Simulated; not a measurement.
# LaIn3 (Pm-3m): convergence with wavefunction cutoff

Aim: find how far wavefunction cutoff must go before the results for LaIn3 settle, at LDA. This setting moves, with any that are tied to it; all else stays.

All numbers are computed with an electronic-structure code; they aren't measurements. Logs are shortened: lines on timing, memory, paths and dates and some standing lists are left out, and cuts for length are marked.

## Step 1: The structure

It takes space group Pm-3m (No. 221, cubic). The conventional cell has a = 4.774 Å, b = 4.774 Å, c = 4.774 Å, α = 90.00°, β = 90.00°, γ = 90.00°. La (site symmetry m-3m) has 12 In at 3.38 Å as nearest neighbours. In (site symmetry 4/mmm) is surrounded by 4 La at 3.38 Å and 8 In at 3.38 Å.

The cell comes from a database or a generator and needn't be the stable form of this composition.

## Step 2: With wavefunction cutoff 200 eV

input.yaml

```yaml
crystal:
  lattice:
    - [4.77405039, 0.0, 0.0]
    - [0.0, 4.77405039, 0.0]
    - [0.0, 0.0, 4.77405039]
  atoms:
    - { symbol: La, position: [0.0, 0.0, 0.0] }
    - { symbol: In, position: [0.5, 0.5, 0.0] }
    - { symbol: In, position: [0.0, 0.5, 0.5] }
    - { symbol: In, position: [0.5, 0.0, 0.5] }
hamiltonian:
  xc: lda
  pseudopotentials: { kind: paw }
kpoints:
  mp_grid: { grid: [5, 5, 5] }
scf:
  occupations: { method: fermi_dirac, width: 0.1 }
output:
  forces: true
  stress: true
  eigenvalues: true
basis:
  ecutwfc: "200 eV"
```

Potentials or basis: built-in PAW.

Command:

```console
> dft run input.yaml --threads 2 --pin off --max-ram 5632MiB --backend cpu --events-out ev --progress --plain --runs-dir out
```

Wall time 0.61 s (2 threads of Intel Xeon Platinum 8488C (Sapphire Rapids), shared host); peak memory 0.35 GiB.

What came out:

```yaml
Free_energy: -22424.7621 eV
Pressure: -3.8 GPa
Band_gap_on_the_k_mesh: none (metal or under the smearing width)
```

## Step 3: With wavefunction cutoff 250 eV

Edit input.yaml of step 2 so:

```diff
@@ -22,2 +22,2 @@
 basis:
-  ecutwfc: "200 eV"
+  ecutwfc: "250 eV"
```

Potentials or basis: built-in PAW.

Command:

```console
> dft run input.yaml --threads 2 --pin off --max-ram 5632MiB --backend cpu --events-out ev --progress --plain --runs-dir out
```

Wall time 0.69 s (2 threads of Intel Xeon Platinum 8488C (Sapphire Rapids), shared host); peak memory 0.36 GiB.

Results:

* Free energy: -22446.6867 eV
* Pressure: -3.8 GPa
* Band gap on the k mesh: none (metal or under the smearing width)

## Step 4: With wavefunction cutoff 300 eV

Edit input.yaml of step 3 so:

```diff
@@ -22,2 +22,2 @@
 basis:
-  ecutwfc: "250 eV"
+  ecutwfc: "300 eV"
```

Command:

```console
> dft run input.yaml --threads 2 --pin off --max-ram 5632MiB --backend cpu --events-out ev --progress --plain --runs-dir out
```

It took 0.74 s on 2 threads of Intel Xeon Platinum 8488C (Sapphire Rapids), shared host; peak memory 0.39 GiB.

Results:

```yaml
Free_energy: -22449.4724 eV
Pressure: -3.9 GPa
Band_gap_on_the_k_mesh: none (metal or under the smearing width)
```

## Step 5: With wavefunction cutoff 350 eV

Edit input.yaml of step 4 so:

```diff
@@ -22,2 +22,2 @@
 basis:
-  ecutwfc: "300 eV"
+  ecutwfc: "350 eV"
```

Command:

```console
> dft run input.yaml --threads 2 --pin off --max-ram 5632MiB --backend cpu --events-out ev --progress --plain --runs-dir out
```

Run time: 0.83 s. Hardware: 2 threads of Intel Xeon Platinum 8488C (Sapphire Rapids), shared host; peak memory 0.4 GiB.

What came out:

- Free energy: -22449.7222 eV
- Pressure: -3.9 GPa
- Band gap on the k mesh: none (metal or under the smearing width)

## Step 6: With wavefunction cutoff 400 eV

Edit input.yaml of step 5 so:

```diff
@@ -22,2 +22,2 @@
 basis:
-  ecutwfc: "350 eV"
+  ecutwfc: "400 eV"
```

Potentials or basis: built-in PAW.

Command:

```console
> dft run input.yaml --threads 2 --pin off --max-ram 5632MiB --backend cpu --events-out ev --progress --plain --runs-dir out
```

It took 0.98 s on 2 threads of Intel Xeon Platinum 8488C (Sapphire Rapids), shared host; peak memory 0.42 GiB.

Results (log left out):

```yaml
Free_energy: -22449.7323 eV
Pressure: -3.9 GPa
Band_gap_on_the_k_mesh: none (metal or under the smearing width)
```

## Step 7: With wavefunction cutoff 450 eV

Edit input.yaml of step 6 so:

```diff
@@ -22,2 +22,2 @@
 basis:
-  ecutwfc: "400 eV"
+  ecutwfc: "450 eV"
```

Command:

```console
> dft run input.yaml --threads 2 --pin off --max-ram 5632MiB --backend cpu --events-out ev --progress --plain --runs-dir out
```

It took 1.2 s on 2 threads of Intel Xeon Platinum 8488C (Sapphire Rapids), shared host; peak memory 0.44 GiB.

Results (log left out):

```
Free energy            : -22449.7341 eV
Pressure               : -3.9 GPa
Band gap on the k mesh : none (metal or under the smearing width)
```

## Step 8: With wavefunction cutoff 500 eV

Edit input.yaml of step 7 so:

```diff
@@ -22,2 +22,2 @@
 basis:
-  ecutwfc: "450 eV"
+  ecutwfc: "500 eV"
```

Command:

```console
> dft run input.yaml --threads 2 --pin off --max-ram 5632MiB --backend cpu --events-out ev --progress --plain --runs-dir out
```

Wall time 1.3 s (2 threads of Intel Xeon Platinum 8488C (Sapphire Rapids), shared host); peak memory 0.44 GiB.

It converged, with:

* Free energy: -22449.7347 eV
* Pressure: -3.9 GPa
* Band gap on the k mesh: none (metal or under the smearing width)

## Step 9: With wavefunction cutoff 600 eV

Edit input.yaml of step 8 so:

```diff
@@ -22,2 +22,2 @@
 basis:
-  ecutwfc: "500 eV"
+  ecutwfc: "600 eV"
```

Potentials or basis: built-in PAW.

Command:

```console
> dft run input.yaml --threads 2 --pin off --max-ram 5632MiB --backend cpu --events-out ev --progress --plain --runs-dir out
```

It took 1.6 s on 2 threads of Intel Xeon Platinum 8488C (Sapphire Rapids), shared host; peak memory 0.48 GiB.

The run converged. Its results:

- Free energy: -22449.7361 eV
- Pressure: -4.0 GPa
- Band gap on the k mesh: none (metal or under the smearing width)

## Step 10: With wavefunction cutoff 800 eV

Edit input.yaml of step 9 so:

```diff
@@ -22,2 +22,2 @@
 basis:
-  ecutwfc: "600 eV"
+  ecutwfc: "800 eV"
```

Potentials or basis: built-in PAW.

Command:

```console
> dft run input.yaml --threads 2 --pin off --max-ram 5632MiB --backend cpu --events-out ev --progress --plain --runs-dir out
```

Standard output:

```text
Warning: RAYON_NUM_THREADS=2 ignored (pool sized by the plan → 2); use --threads N
Engine: dft, x86_64-unknown-linux-gnu
Pseudopotentials: kind: paw
Pseudopotential: La, paw, valence charge 11, recommended cutoff 420 eV (normal), La.paw
Pseudopotential: In, paw, valence charge 13, recommended cutoff 420 eV (normal), In.paw
Functional definition: SPW92
  exchange = slater_x
  correlation = pw_c
Crystal: 4 atoms, lattice volume = 108.808 Å³
Basis set: ecut = 800 eV, 5575 PW (Γ)
Bands: 30, of which v1, the nominal top of the filled ones, is band 25 counted from 1 (24 counted from 0)
Symmetry: 48 space group operations
Space group: Pm-3m (ITA 221), of the structure as read, at distance tolerance 4.8e-5 Å
k-points: 10 of 125
Non-local potential: La, projectors of the file, l = 0: 3, l = 1: 2, l = 2: 2, l = 3: 3
Non-local potential: In, projectors of the file, l = 0: 2, l = 1: 2, l = 2: 2, l = 3: 2
PAW form: soft (Blöchl's): semilocal exchange-correlation on the pseudo side does not see the compensation charge
PAW frozen core: La, regenerated for the run's functional, and the local potential with it (the file was generated under x = pbe(κ = 0.804, μ = 0.2195149727645171), c = pbe(β = 0.06672455060314922))
PAW frozen core: In, regenerated for the run's functional, and the local potential with it (the file was generated under x = pbe(κ = 0.804, μ = 0.2195149727645171), c = pbe(β = 0.06672455060314922))
PAW one-centre angular grid: La, 590 points (default); XC on 64 Gauss nodes
PAW one-centre angular grid: In, 590 points (default); XC on 64 Gauss nodes
Initial density: superposition of atomic densities (neutral atoms: chi_scale 0, normalization atom), corrected by the library's trained network
Initial wavefunctions: pseudopotential atomic-orbital guess
Functional: x = slater, c = lda
SCF iter   1: F=—  HF=-22449.749013 eV  |F-HF|=—  |Δ(HF+E_count)|=         —  Δρ=7.26e-3  dr2=3.19e-2  ethr=1.77e-3  ⟨swp⟩=5.9  Hψ=1274  notcnv=0
preconditioner: auto → Kerker (q_TF=auto, 2.397 Å⁻¹)  [metal: Δε(μ)=0.106 eV  Ē_g=13.010 eV  σ=0.100 eV  W_gap=0.26  n_scr=26 (ndim 8)  ℏωp=24.7 eV  f_vac=0.000  D(μ)=3.08/eV (n_scr^D=18)]
SCF iter   2: F=—  HF=-22449.739252 eV  |F-HF|=—  |Δ(HF+E_count)|=   9.76e-3  Δρ=3.11e-3  dr2=6.95e-3  ethr=6.39e-5  ⟨swp⟩=2.3  Hψ=648  notcnv=0
SCF iter   3: F=—  HF=-22449.737081 eV  |F-HF|=—  |Δ(HF+E_count)|=   2.17e-3  Δρ=6.22e-4  dr2=6.04e-4  ethr=1.39e-5  ⟨swp⟩=2.1  Hψ=580  notcnv=0
SCF iter   4: F=—  HF=-22449.736943 eV  |F-HF|=—  |Δ(HF+E_count)|=   1.37e-4  Δρ=9.99e-5  dr2=1.54e-5  ethr=1.21e-6  ⟨swp⟩=2.0  Hψ=381  notcnv=0
SCF iter   5: F=—  HF=-22449.736919 eV  |F-HF|=—  |Δ(HF+E_count)|=   2.47e-5  Δρ=1.79e-5  dr2=2.75e-7  ethr=3.08e-8  ⟨swp⟩=2.0  Hψ=540  notcnv=0
SCF iter   6: F=-22449.736919 eV  HF=-22449.736919 eV  |F-HF|=1.79e-9  |Δ(HF+E_count)|=   5.03e-8  Δρ=4.35e-6  dr2=2.39e-8  ethr=2.00e-10  ⟨swp⟩=8.5  Hψ=1505  notcnv=0
SCF 1 converged in 6 iterations: F = -22449.736919 eV  dr2 = 2.39e-8
SCF converged after 6 iterations
Free energy (F): -22449.736919 eV
Harris-Foulkes:  -22449.736919 eV  (|F-HF|=1.79e-9)
Internal energy: -22449.645567 eV  (E = F + TS)
E sigma→0 (E₀):  -22449.691243 eV
Entropy (-TS):   -0.091352 eV (-22.838 meV/atom)
Fermi energy:    10.620550 eV
--- Per-component energies (eV) ---
  E_band       = -89.233048
  E_kinetic    = 921.280450
  E_local      = -3566.481909  (includes V_loc(G=0)·N_el)
  E_nonlocal   = 1205.819328
  E_hartree    = 1385.612087
  E_xc         = -781.018950
  E_vxc        = -453.034902  (∫ρ·V_xc dr)
  E_paw        = -17284.266023  (= ΣΔE_a)
  E_vpaw       = -968.043410  (= ΣTr[D̂ρ^β])
  E_aug_tail   = 0.000002  (compensation charges beyond the density's cutoff)
  E_ewald      = -4331.766877
  E_core_change = 1.176326  (= ΣΔE_core)
  E_smearing   = -0.091352  (= −TS)
  E_closure    = -0.000000  (closes the sum)
  Σ components = -22449.736919   (vs F -22449.736919, Δ=0.00e0)
--- Forces (eV/Å), atoms counted from 1 ---
  atom   1  La     0.00000000     0.00000000     0.00000000
  atom   2  In     0.00000000     0.00000000    -0.00000000
  atom   3  In     0.00000000    -0.00000000    -0.00000000
  atom   4  In     0.00000000    -0.00000000     0.00000000
  max |Σ_I F_I| component: 2.14e-28 eV/Å
--- Stress (GPa, compression-positive) ---
       -3.949989       0.000000       0.000000
        0.000000      -3.949989       0.000000
        0.000000       0.000000      -3.949989
  P = ⅓ Tr σ = -3.9500 GPa (-39.500 kbar)
--- Band table (eV; the first three rows and the last of 10) ---
  k-point 0: bands = ["-21.8576", "-5.5447", "-5.5447", "-5.5447", "-3.6738", "-3.6738", "-3.6738", "-3.6586", "-3.5299", "-3.5299", "-3.4334", "-3.4334", "-3.4334", "-3.3453", "-3.3453", "-3.2290", "-3.2030", "-3.2030", "-3.2030", "2.3254", "7.7022", "7.7022", "9.7655", "9.7655", "9.7655", "12.1963", "12.1963", "12.1963", "12.6958", "12.9373"]
  k-point 1: bands = ["-21.8561", "-5.6134", "-5.5642", "-5.5642", "-3.6647", "-3.6259", "-3.6259", "-3.6195", "-3.5131", "-3.5024", "-3.4424", "-3.4065", "-3.4065", "-3.3636", "-3.3448", "-3.2504", "-3.2482", "-3.2482", "-3.2030", "2.6589", "6.6694", "7.9199", "9.6848", "9.6848", "10.4938", "11.4791", "11.9299", "11.9299", "12.6871", "12.7867"]
  k-point 2: bands = ["-21.8536", "-5.7184", "-5.5945", "-5.5945", "-3.6482", "-3.5351", "-3.5077", "-3.5077", "-3.4868", "-3.4587", "-3.4410", "-3.4185", "-3.3725", "-3.3725", "-3.3536", "-3.3536", "-3.3470", "-3.2990", "-3.2030", "3.5708", "5.0663", "8.5172", "9.4796", "9.4796", "10.1038", "11.8758", "11.8896", "11.8896", "12.6753", "12.7654"]
  k-point 9: bands = ["-21.8479", "-5.6565", "-5.6319", "-5.6319", "-3.5785", "-3.5516", "-3.5516", "-3.5367", "-3.5218", "-3.5218", "-3.4972", "-3.4037", "-3.3955", "-3.3955", "-3.3802", "-3.3802", "-3.2563", "-3.2563", "-3.2289", "5.1839", "5.9537", "5.9537", "8.2610", "9.3522", "9.5528", "9.5528", "12.6034", "12.6156", "12.6156", "12.6891"]
```

Run time: 2.4 s. Hardware: 2 threads of Intel Xeon Platinum 8488C (Sapphire Rapids), shared host; peak memory 0.55 GiB.

What came out:

| Item | Value |
| --- | --- |
| Free energy | -22449.7369 eV |
| Pressure | -3.9 GPa |
| Band gap on the k mesh | none (metal or under the smearing width) |

## Step 11: The series at a glance

| wavefunction cutoff | energy less the tightest run, at zero smearing (meV/atom) | pressure (GPa) | SCF cycles | CPU time (s) | peak memory (GiB) |
| --- | --- | --- | --- | --- | --- |
| 200 eV | 6243.42 | -3.77 | 7 | 1 | 0.35 |
| 250 eV | 762.39 | -3.84 | 7 | 1.2 | 0.36 |
| 300 eV | 66.11 | -3.88 | 6 | 1.3 | 0.39 |
| 350 eV | 3.69 | -3.93 | 6 | 1.5 | 0.4 |
| 400 eV | 1.14 | -3.94 | 6 | 1.8 | 0.42 |
| 450 eV | 0.69 | -3.95 | 6 | 2.1 | 0.44 |
| 500 eV | 0.55 | -3.95 | 6 | 2.4 | 0.44 |
| 600 eV | 0.21 | -3.95 | 6 | 2.9 | 0.48 |
| 800 eV | 0.00 | -3.95 | 6 | 4.4 | 0.55 |

Against the tightest run, the energy stays within 1 meV/atom from 450 eV on; the pressure stays within 0.1 GPa from 300 eV on. The tightest run that finished is the yardstick and may itself not be fully converged.

Caveats: the PAW data sets come from PBE, with cores solved anew for the run's functional, which leaves a small shift of forces and pressure.
